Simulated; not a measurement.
Infrared modes and screening in BaO2 (I4/mmm)

Perturbation theory with PBEsol in a PAW code on the PBEsol cell, ground state and force constants on an 8×8×8 mesh. Calculated for a static, non-magnetic cell.

It is tetragonal, I4/mmm (No. 139); conventional cell a = 3.774 Å, c = 6.755 Å, 16.03 Å³ an atom. Ba is surrounded by 10 O at 2.64–2.77 Å; O is surrounded by 1 O at 1.47 Å and 5 Ba at 2.64–2.77 Å.

```xyz
3
Lattice="-1.8868 1.8868 3.3774 1.8868 -1.8868 3.3774 1.8868 1.8868 -3.3774" Properties=species:S:1:pos:R:3 pbc="T T T"
Ba    0.0000    0.0000    0.0000
O     0.0000    0.0000    2.6428
O     0.0000    0.0000    4.1120
```

Optical modes without the longitudinal term:

| ω (cm⁻¹) | degeneracy | IR intensity, summed over the level ((D/Å)²/amu) |
| --- | --- | --- |
| 161 | 2 | 15.47 |
| 164 | 2 | 0.00 |
| 171 | 1 | 7.26 |
| 916 | 1 | 0.00 |

The zone-centre optical frequencies run from 161 to 916 cm⁻¹, none imaginary (the rest of the zone wasn't tested). The long-range field leaves the highest mode where it is. Of the real levels 2 are infrared active, the strongest at 161 cm⁻¹.

The clamped-ion dielectric constant comes out as 3.59 along x and y, 3.85 along z. With the ions relaxed, ε⁰ is 16.8 along x and y, 14.9 along z. Born charges, averaged over directions: Ba +2.92, O -1.46 e.

For comparison, on the r2SCAN cell the mean ε∞ is 3.36 with r2SCAN (ground state on 8×8×8; least gap 2.69 eV), 3.56 with PBE (ground state on 8×8×8; least gap 2.27 eV).

The runs are scalar-relativistic, without spin-orbit coupling.

Timing: 8 timed runs behind this took 6 s to 2.3 min of wall time each (median 30 s), on 2 threads of Arm Neoverse N1. For example: PBE band structure (3 atoms), 6 s; r2SCAN single point (3 atoms), 15 s; PBE relaxation (3 atoms), 18 s; PBEsol relaxation (3 atoms), 21 s; r2SCAN relaxation (3 atoms), 39 s; PBEsol phonon run, 84 s. Each time covers all that its run computed. The hosts were shared with other jobs. The program was a development build.
